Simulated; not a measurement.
Here is a calculation.

File input:

```
crystal:
  lattice:
    - [0.0, 3.245, 3.245]
    - [3.245, 0.0, 3.245]
    - [3.245, 3.245, 0.0]
  atoms:
    - { symbol: La, position: [0.0, 0.0, 0.0] }
    - { symbol: Sb, position: [0.5, 0.5, 0.5] }
hamiltonian:
  xc: { exchange: pbe, correlation: pbe, exx: { coeff: 0.25, omega: 0.3 } }
  pseudopotentials: { kind: paw }
kpoints:
  mp_grid: { grid: [4, 4, 4] }
scf:
  occupations: { method: fermi_dirac, width: 0.05 }
output:
  forces: true
  stress: true
  eigenvalues: true
  write_density: true
  write_potential: true
  elf: true
  volumetric_format: npy
relax:
  f_tol: 0.01
  max_steps: 40
  cell: { stress_tol: 0.05 }
```

Problem. What does it give for the band gap on the k mesh?

Solution. None (metal or under the smearing width).

Problem. What does it give for the relaxed cell?

Solution. a = 4.623 Å, b = 4.623 Å, c = 4.623 Å, α = 60.00°, β = 60.00°, γ = 60.00°.

Problem. What does it give for the space group after relaxing (to 0.05 Å)?

Solution. Fm-3m (No. 225).

Final structure:
```
La Sb
1.0
     0.00000    3.26875    3.26875
     3.26875    0.00000    3.26875
     3.26875    3.26875    0.00000
La Sb
1 1
Direct
  0.00000 0.00000 0.00000
  0.50000 0.50000 0.50000
```

Caveat: the k mesh is coarse (spacing up to 0.42 Å⁻¹), so the values aren't converged, least of all with exact exchange; the magnetic or orbital state may not be the lowest. Zero-point motion and thermal expansion aren't in these numbers.

The HSE03 cell relaxation behind this (2 atoms in its input) took 37 s (wall time) on one NVIDIA H100 GPU, with 2 threads of AMD EPYC 7R13 (Zen 3). The host was shared, and the program was a development build.
